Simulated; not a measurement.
## ZrIn: hydrostatic pressure series

Method: DFT PBE, scalar-relativistic, plane waves, PAW. (420 eV cutoff, 14×14×10 k-mesh, Gaussian smearing of 0.10 eV, no spin polarisation)

Reference structure (relaxed):

```
Zr In
1.0
     3.15949    0.00000    0.00000
     0.00000    3.15949    0.00000
     0.00000    0.00000    4.44826
Zr In
1 1
Direct
  0.00000 0.00000 0.00000
  0.50000 0.50000 0.50000
```

Cell and atoms are relaxed at each pressure within the symmetry of the start, at zero temperature, so transitions that lower the symmetry aren't seen. The k-mesh given is that at zero pressure and may differ at others. a, b and c are the lengths of the cell vectors above.

```csv
P (GPa),V (Å³/atom),V/V0,a (Å),b (Å),c (Å)
-3,22.99,1.035,3.196,3.196,4.501
0,22.20,1.000,3.159,3.159,4.448
3,21.54,0.970,3.128,3.128,4.403
8,20.64,0.930,3.085,3.085,4.338
15,19.64,0.885,3.035,3.035,4.265
30,18.08,0.814,2.954,2.954,4.144
60,16.11,0.726,2.845,2.845,3.981
```

(1) What bulk modulus and pressure derivative fit these points?

(2) Which cell vector or vectors give way most up to 60 GPa?

Answers

(1) A third-order Birch–Murnaghan fit gives B0 = 94 GPa and B0' = 4.3.

(2) c: the changes are a -10.0 %, b -10.0 %, c -10.5 %.

Timing: 7 of the runs behind this (inputs of 2 atoms) took 42 to 79 s of wall time each (median 62 s), on one thread of Arm Neoverse V2 (where recorded). Of these: PBE cell relaxation, 42 s. Some hosts were shared, and the program was a development build.
